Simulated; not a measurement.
**Sensitivity of the gradients in WO3 to the input**

Cell: a Materials Project structure (computed, not necessarily an observed phase).

Space group Pnma (No. 62); a = 5.3402, b = 7.4675, c = 5.2380 Å.

| site | Wyckoff | site symmetry | x | y | z |
| --- | --- | --- | --- | --- | --- |
| W | 4a | -1 | 0.5000 | 0.0000 | 0.5000 |
| O5 | 8d | 1 | 0.7825 | 0.4640 | 0.7161 |
| O13 | 4c | .m. | 0.9917 | 0.2500 | 0.0717 |

One atom of each set is listed.

Reference run. Computed with an electronic-structure code: DFT, PBE, plane waves and PAW, scalar-relativistic, 420 eV cutoff, Γ-centred 4×3×4 k-points, Fermi–Dirac smearing 0.02 eV.

(1) The input is changed as follows: `basis.ecutwfc`: not typed → 600 eV; `hamiltonian.dispersion`: not typed → d4. What happens to V_zz (10²¹ V/m²) and η?

Answers

(1) 

```csv
site,V_zz reference,η reference,V_zz changed,η changed
W,0.74,0.48,0.74,0.48
O5,2.81,0.06,2.83,0.06
O13,2.78,0.02,2.80,0.02
```

No V_zz moves by more than 0.02. In per cent, |V_zz| changes by +1 on W, +1 on O (all sites that start above 0.5). The dispersion term itself leaves the density as it is. SCF iterations: 7 and 8.

On the reference run: Without spin–orbit coupling the gradients at and beside W can be off by some per cent, at some sites by more.

Time and hardware: of two timed runs behind this (inputs of 16 atoms), the shorter needed 29 s of wall time and the longer 48 s, on one thread of Arm Neoverse V1. Launch command: `dft run input.yaml --threads 1 --pin off --max-ram 2560MiB --backend cpu --events-out ev --progress --plain --runs-dir out`. The hosts were shared with other jobs. The program was a development build.
